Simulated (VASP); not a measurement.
# Sr3AsN (Pm-3m) in VASP: a series of runs

One crystal, Sr3AsN, is run at these levels: RPBE; tasks: single point.

Program: VASP 6.6.1. These are calculated values, not measurements. Logs are shortened: lines on timing, memory, paths and dates and some standing lists are left out, and cuts for length are marked.

## Step 1: The crystal as given

The structure is cubic, space group Pm-3m (No. 221). The conventional cell has a = 5.141 Å, b = 5.141 Å, c = 5.141 Å, α = 90.00°, β = 90.00°, γ = 90.00°. Sr (site symmetry 4/mmm) is surrounded by 2 N at 2.57 Å. Around As (site symmetry m-3m) lie 12 Sr at 3.63 Å. Around N (site symmetry m-3m) lie 6 Sr at 2.57 Å.

The cell comes from a database or a generator and needn't be the stable form of this composition.

## Step 2: Single point, RPBE

Input file INCAR:

```
PREC     = Accurate       # precision mode
ENCUT    = 520            # plane-wave cutoff, eV
EDIFF    = 1E-6           # SCF threshold, eV
ISMEAR   = 0              # smearing method
SIGMA    = 0.01           # smearing width, eV
LREAL    = False          # projectors in reciprocal space
LASPH    = True           # aspherical terms in the spheres
NELM     = 100            # most SCF steps
ALGO     = Normal         # electronic algorithm
ISIF     = 2              # what is computed and relaxed
LWAVE    = False          # write WAVECAR
LCHARG   = True           # write CHGCAR
GGA      = RP             # functional
LELF     = True           # ELF
LVHAR    = True         
NBANDS   = 28             # bands
```

Input file KPOINTS:

```
Automatic mesh
0
Gamma
  4 4 4
```

Input file POSCAR:

```
Sr3AsN
1.0
    5.1405670755      0.0000000000      0.0000000000
    0.0000000000      5.1405670755      0.0000000000
    0.0000000000      0.0000000000      5.1405670755
Sr As N
3 1 1
Direct
    0.0000000000      0.5000000000      0.5000000000
    0.5000000000      0.0000000000      0.5000000000
    0.5000000000      0.5000000000      0.0000000000
    0.0000000000      0.0000000000      0.0000000000
    0.5000000000      0.5000000000      0.5000000000
```

Potentials or basis: VASP PAW PBE potentials, release 64 (Sr_sv, As, N).

Command:

```
$ cat potpaw_PBE.64/Sr_sv/POTCAR potpaw_PBE.64/As/POTCAR potpaw_PBE.64/N/POTCAR > POTCAR
$ mpirun -np 1 vasp_std > vasp.out
```

OUTCAR:

```text
PREC = Accurate
   ENCUT = 520
   EDIFF = 1E-6
   ISMEAR = 0
   LREAL = False
   LASPH = True
   NELM = 100
   ISIF = 2
   GGA = RP

 ion  position               nearest neighbor table
   1  0.000  0.500  0.500-   5 2.57   5 2.57   4 3.63   2 3.63   3 3.63   4 3.63   2 3.63   4 3.63
                             4 3.63   2 3.63   3 3.63   3 3.63   3 3.63   2 3.63
   2  0.500  0.000  0.500-   5 2.57   5 2.57   4 3.63   1 3.63   3 3.63   4 3.63   1 3.63   3 3.63
                             3 3.63   3 3.63   1 3.63   4 3.63   4 3.63   1 3.63
   3  0.500  0.500  0.000-   5 2.57   5 2.57   4 3.63   1 3.63   1 3.63   2 3.63   2 3.63   2 3.63
                             4 3.63   2 3.63   1 3.63   4 3.63   1 3.63   4 3.63
   4  0.000  0.000  0.000-   1 3.63   2 3.63   3 3.63   1 3.63   2 3.63   1 3.63   3 3.63   1 3.63
                             2 3.63   3 3.63   2 3.63   3 3.63
   5  0.500  0.500  0.500-   1 2.57   2 2.57   3 2.57   3 2.57   2 2.57   1 2.57

  LATTYP: Found a simple cubic cell.
 ALAT       =     5.1405670755

  Lattice vectors:

 A1 = (   5.1405670755,   0.0000000000,   0.0000000000)
 A2 = (   0.0000000000,   5.1405670755,   0.0000000000)
 A3 = (   0.0000000000,   0.0000000000,   5.1405670755)

Analysis of symmetry for initial positions (statically):
=====================================================================
 Subroutine PRICEL returns:
 Original cell was already a primitive cell.

 Routine SETGRP: Setting up the symmetry group for a
 simple cubic supercell.

 Subroutine GETGRP returns: Found 48 space group operations
 (whereof 48 operations were pure point group operations)
 out of a pool of 48 trial point group operations.

The static configuration has the point symmetry O_h .

Analysis of symmetry for dynamics (positions and initial velocities):
=====================================================================
 Subroutine PRICEL returns:
 Original cell was already a primitive cell.

 Routine SETGRP: Setting up the symmetry group for a
 simple cubic supercell.

 Subroutine GETGRP returns: Found 48 space group operations
 (whereof 48 operations were pure point group operations)
 out of a pool of 48 trial point group operations.

The dynamic configuration has the point symmetry O_h .

 Subroutine INISYM returns: Found 48 space group operations
 (whereof 48 operations are pure point group operations),
 and found     1 'primitive' translations

----------------------------------------------------------------------------------------

                                     Primitive cell

  volume of cell :     135.8417

  direct lattice vectors                    reciprocal lattice vectors
     5.140567075  0.000000000  0.000000000     0.194531067  0.000000000  0.000000000
     0.000000000  5.140567075  0.000000000     0.000000000  0.194531067  0.000000000
     0.000000000  0.000000000  5.140567075     0.000000000  0.000000000  0.194531067

  length of vectors
     5.140567075  5.140567075  5.140567075     0.194531067  0.194531067  0.194531067

  position of ions in fractional coordinates (direct lattice)
     0.000000000  0.500000000  0.500000000
     0.500000000  0.000000000  0.500000000
     0.500000000  0.500000000  0.000000000
     0.000000000  0.000000000  0.000000000
     0.500000000  0.500000000  0.500000000

  ion indices of the primitive-cell ions
   primitive index   ion index
                 1           1
                 2           2
                 3           3
                 4           4
                 5           5

----------------------------------------------------------------------------------------

 KPOINTS: Automatic mesh

Automatic generation of k-mesh.
 Grid dimensions read from file:
 generate k-points for:    4    4    4

 Generating k-lattice:

  Cartesian coordinates                     Fractional coordinates (reciprocal lattice)
     0.048632767  0.000000000  0.000000000     0.250000000  0.000000000  0.000000000
     0.000000000  0.048632767  0.000000000     0.000000000  0.250000000  0.000000000
     0.000000000  0.000000000  0.048632767     0.000000000  0.000000000  0.250000000

  Length of vectors
     0.048632767  0.048632767  0.048632767

  Shift w.r.t. Gamma in fractional coordinates (k-lattice)
     0.000000000  0.000000000  0.000000000

 Subroutine IBZKPT returns following result:
 ===========================================

 Found     10 irreducible k-points:

 Following reciprocal coordinates:
            Coordinates               Weight
  0.000000  0.000000  0.000000      1.000000
  0.250000  0.000000  0.000000      6.000000
  0.500000  0.000000  0.000000      3.000000
  0.250000  0.250000  0.000000     12.000000
  0.500000  0.250000  0.000000     12.000000
  0.500000  0.500000  0.000000      3.000000
  0.250000  0.250000  0.250000      8.000000
  0.500000  0.250000  0.250000     12.000000
  0.500000  0.500000  0.250000      6.000000
  0.500000  0.500000  0.500000      1.000000
   k-points           NKPTS =     10   k-points in BZ     NKDIM =     10   number of bands    NBANDS=     28
   number of dos      NEDOS =    301   number of ions     NIONS =      5
   total plane-waves  NPLWV =  64000
   dimension x,y,z NGX =    40 NGY =   40 NGZ =   40
   dimension x,y,z NGXF=    80 NGYF=   80 NGZF=   80
   ions per type =               3   1   1
   NGX,Y,Z   is equivalent  to a cutoff of  12.94, 12.94, 12.94 a.u.
   NGXF,Y,Z  is equivalent  to a cutoff of  25.87, 25.87, 25.87 a.u.
 SYSTEM =  unknown system
   PREC   = accura    normal or accurate (medium, high low for compatibility)
   ISTART =      0    job   : 0-new  1-cont  2-samecut
   ICHARG =      2    charge: 1-file 2-atom 10-const
   ISPIN  =      1    spin polarized calculation?
   LNONCOLLINEAR =      F non collinear calculations
   LSORBIT =      F    spin-orbit coupling
   LASPH  =      T    aspherical Exc in radial PAW
   ENCUT  =  520.0 eV  38.22 Ry    6.18 a.u.   9.56  9.56  9.56*2*pi/ulx,y,z
   NELM   =    100;   NELMIN=  2; NELMDL= -5     # of ELM steps
   EDIFF  = 0.1E-05   stopping-criterion for ELM
   LREAL  =      F    real-space projection
   EDIFFG = 0.1E-04   stopping-criterion for IOM
   NSW    =      0    number of steps for IOM
   IBRION =     -1    ionic relax: 0-MD 1-quasi-New 2-CG
   NFREE  =      0    steps in history (QN), initial steepest desc. (CG)
   ISIF   =      2    stress and relaxation
   ISYM   =      2    0-nonsym 1-usesym 2-fastsym
   POTIM  = 0.5000    time-step for ionic-motion
   TEBEG  =    0.0;   TEEND  =   0.0 temperature during run
   PSTRESS=    0.0 pullay stress
   NELECT =      40.0000    total number of electrons
   NUPDOWN=      -1.0000    fix difference up-down
   EMIN   =  10.00;   EMAX   =-10.00  energy-range for DOS
   EFERMI =   0.00;   METHOD = LEGACY
   ISMEAR =     0;   SIGMA  =   0.01  broadening in eV -4-tet -1-fermi 0-gaus
   EFERMI_NEDOS =   21; number of points for ismear=-14 and -15
   IALGO  =     38    algorithm
   IMIX   =      4    mixing-type and parameters
     AMIX     =   0.40;   BMIX     =  1.00
     AMIX_MAG =   1.60;   BMIX_MAG =  1.00
  volume/ion in A,a.u.               =      27.17       183.34
  Fermi-wavevector in a.u.,A,eV,Ry     =   1.089140  2.058177 16.139590  1.186226
  Thomas-Fermi vector in A             =   2.225337
   LORBIT       =      0    0 simple, 1 ext, 2 COOP (PROOUT), +10 PAW based schemes
   GGA     = RP    functional components
   LHFCALC =     F    Hartree Fock is set to
   AEXX    =    0.0000 exact exchange contribution
   IVDW    =     0    specifies the selected vdW correction
   LEPSILON=     F    determine dielectric tensor
   LRPA    =     F    only Hartree local field effects (RPA)
 non-spin polarized calculation
 Gauss-broadening in eV      SIGMA  =   0.01
  energy-cutoff  :      520.00
  volume of cell :      135.84
 maximum number of plane-waves:      3743
 NGX is ok and might be reduce to    40
   NGX = 19   NGY = 19   NGZ = 19

 number of electron      40.0000000 magnetization

 Free energy of the ion-electron system (eV)
  ---------------------------------------------------
  ext. energy  EPLUGINS =         0.00000000
  ---------------------------------------------------
  free energy    TOTEN  =       -20.74799256 eV

  energy without entropy =      -20.74799256  energy(sigma->0) =      -20.74799256

 E-fermi :   3.0679     XC(G=0):  -8.8398

 val. band max:        3.0042872418   @ k =   0.0000   0.0000   0.0000
 cond. band min:       3.4909449638   @ k =   0.0000   0.0000   0.0000
 fundamental gap:      0.4866577220
 Fermi energy:         3.0678854982

 k-point     1 :       0.0000    0.0000    0.0000
  band No.  band energies     occupation
      1     -32.1705      2.00000
      2     -32.0545      2.00000
      3     -32.0545      2.00000
      4     -14.5139      2.00000
      5     -14.5139      2.00000
      6     -14.5139      2.00000
[... 20 lines left out ...]
     27       7.7404      0.00000
     28       7.7404      0.00000

 k-point     2 :       0.2500    0.0000    0.0000
  band No.  band energies     occupation
      1     -32.1557      2.00000
      2     -32.0691      2.00000
      3     -32.0544      2.00000
      4     -14.4686      2.00000
      5     -14.4663      2.00000
      6     -14.4663      2.00000
[... 20 lines left out ...]
     27       7.1154      0.00000
     28       8.1502      0.00000

 k-point     3 :       0.5000    0.0000    0.0000
  band No.  band energies     occupation
      1     -32.1318      2.00000
      2     -32.0927      2.00000
      3     -32.0542      2.00000
      4     -14.3955      2.00000
      5     -14.3955      2.00000
      6     -14.3700      2.00000
[... 182 lines left out ...]
      3     -32.0920      2.00000
      4     -14.7864      2.00000
      5     -14.5534      2.00000
      6     -14.4724      2.00000
[... 20 lines left out ...]
     27       7.0225      0.00000
     28       7.5271      0.00000

 k-point    10 :       0.5000    0.5000    0.5000
  band No.  band energies     occupation
      1     -32.0918      2.00000
      2     -32.0918      2.00000
      3     -32.0918      2.00000
      4     -14.9316      2.00000
      5     -14.5485      2.00000
      6     -14.5485      2.00000
[... 20 lines left out ...]
     27       6.6731      0.00000
     28       8.2753      0.00000

------------------------ aborting loop because EDIFF is reached ----------------------------------------

  FORCE on cell =-STRESS in cart. coord.  units (eV):
  Direction    XX          YY          ZZ          XY          YZ          ZX
  --------------------------------------------------------------------------------------
  -------------------------------------------------------------------------------------
  Total        0.9682588      0.9682588      0.9682588      0.0000000      0.0000000     -0.0000000
  in kB       11.4200746     11.4200746     11.4200746      0.0000000      0.0000000     -0.0000000
  external PRESSURE =      11.4200746 kB  Pullay stress =       0.0000000 kB

 VOLUME and BASIS-vectors are now :
 -----------------------------------------------------------------------------
  energy-cutoff  :      520.00
  volume of cell :      135.84
      direct lattice vectors                 reciprocal lattice vectors
     5.140567075  0.000000000  0.000000000     0.194531067  0.000000000  0.000000000
     0.000000000  5.140567075  0.000000000     0.000000000  0.194531067  0.000000000
     0.000000000  0.000000000  5.140567075     0.000000000  0.000000000  0.194531067

 POSITION                                       TOTAL-FORCE (eV/Angst)
 -----------------------------------------------------------------------------------
      0.00000      2.57028      2.57028         0.000000      0.000000      0.000000
      2.57028      0.00000      2.57028         0.000000      0.000000      0.000000
      2.57028      2.57028      0.00000         0.000000      0.000000      0.000000
      0.00000      0.00000      0.00000         0.000000      0.000000      0.000000
      2.57028      2.57028      2.57028         0.000000      0.000000      0.000000
 -----------------------------------------------------------------------------------
    total drift:                                0.000000     -0.000000     -0.000000

  FREE ENERGIE OF THE ION-ELECTRON SYSTEM (eV)
  ---------------------------------------------------
  free  energy   TOTEN  =       -20.7479925598 eV

  energy  without entropy=      -20.7479925598  energy(sigma->0) =      -20.74799256
```

Wall time 26 s (1 thread of AMD EPYC 9R45 (Zen 5), shared host); peak memory 0.22 GiB.

What came out:

```
Free energy            : -20.7480 eV
Pressure               : 1.1 GPa
Band gap on the k mesh : 0.49 eV, direct
```

Levels at points of the mesh, in eV from the valence-band top:
```
           k point  band 16  band 17  band 18  band 19  band 20  band 21  band 22  band 23  band 24  band 25
(0.00, 0.00, 0.00)    -0.92    -0.92     0.00     0.00     0.00     0.49     0.56     0.56     1.50     1.50
(0.50, 0.00, 0.00)    -1.76    -1.23    -1.23    -0.53    -0.53     1.79     1.82     2.10     3.09     3.42
(0.50, 0.50, 0.00)    -2.55    -1.47    -1.47    -1.46    -0.82     2.56     3.14     3.14     3.26     3.26
(0.50, 0.50, 0.50)    -2.37    -2.37    -1.45    -1.45    -1.45     2.17     2.17     2.17     2.77     3.67
```

Caveat: the PAW data sets were made with another functional, which shifts forces and pressure a little. Expect the measured gap to be larger: semilocal functionals such as RPBE lack the derivative discontinuity.

## Step 3: Single point, RPBE

This run uses another cell than the first one, of 27.87 Å³/atom, 1.026 times its volume.

Input file INCAR:

```
SYSTEM = Sr3AsN
PREC = Accurate
ENCUT = 520
EDIFF = 1E-7
ISMEAR = 0
SIGMA = 0.01
LREAL = .FALSE.
LASPH = .TRUE.
NELM = 100
ALGO = Normal
ISIF = 2
LWAVE = .FALSE.
LCHARG = .TRUE.
GGA = RP
LELF = .TRUE.
LVHAR = .TRUE.
NBANDS = 28
```

Input file KPOINTS:

```
regular mesh
0
G
  4 4 4
  0 0 0
```

Changes to POSCAR since step 2:

```diff
@@ -2,5 +2,5 @@
 1.0
-    5.1405670755      0.0000000000      0.0000000000
-    0.0000000000      5.1405670755      0.0000000000
-    0.0000000000      0.0000000000      5.1405670755
+    5.1846942732      0.0000000000      0.0000000000
+    0.0000000000      5.1846942732      0.0000000000
+    0.0000000000      0.0000000000      5.1846942732
 Sr As N
```

Potentials or basis: VASP PAW PBE potentials, release 64 (Sr_sv, As, N).

Command:

```
$ cat potpaw_PBE.64/Sr_sv/POTCAR potpaw_PBE.64/As/POTCAR potpaw_PBE.64/N/POTCAR > POTCAR
$ mpirun -np 1 vasp_std > vasp.out
```

Run time: 30 s. Hardware: 1 thread of AMD EPYC 9R45 (Zen 5), shared host; peak memory 0.22 GiB.

It converged, with:

| Quantity | Value |
| --- | --- |
| Free energy | -20.7604 eV |
| Pressure | 0.0 GPa |
| Band gap on the k mesh | 0.41 eV, direct |

Levels at points of the mesh, in eV from the valence-band top:
| k point | band 17 | band 18 | band 19 | band 20 | band 21 | band 22 | band 23 | band 24 |
| --- | --- | --- | --- | --- | --- | --- | --- | --- |
| (0.00, 0.00, 0.00) | -0.90 | 0.00 | 0.00 | 0.00 | 0.41 | 0.60 | 0.60 | 1.54 |
| (0.50, 0.00, 0.00) | -1.17 | -1.17 | -0.53 | -0.53 | 1.77 | 1.80 | 2.13 | 3.08 |
| (0.50, 0.50, 0.00) | -1.40 | -1.40 | -1.38 | -0.81 | 2.51 | 3.12 | 3.12 | 3.25 |
| (0.50, 0.50, 0.50) | -2.29 | -1.41 | -1.41 | -1.41 | 2.17 | 2.17 | 2.17 | 2.73 |

Caveat: the PAW data sets were made with another functional, which shifts forces and pressure a little.
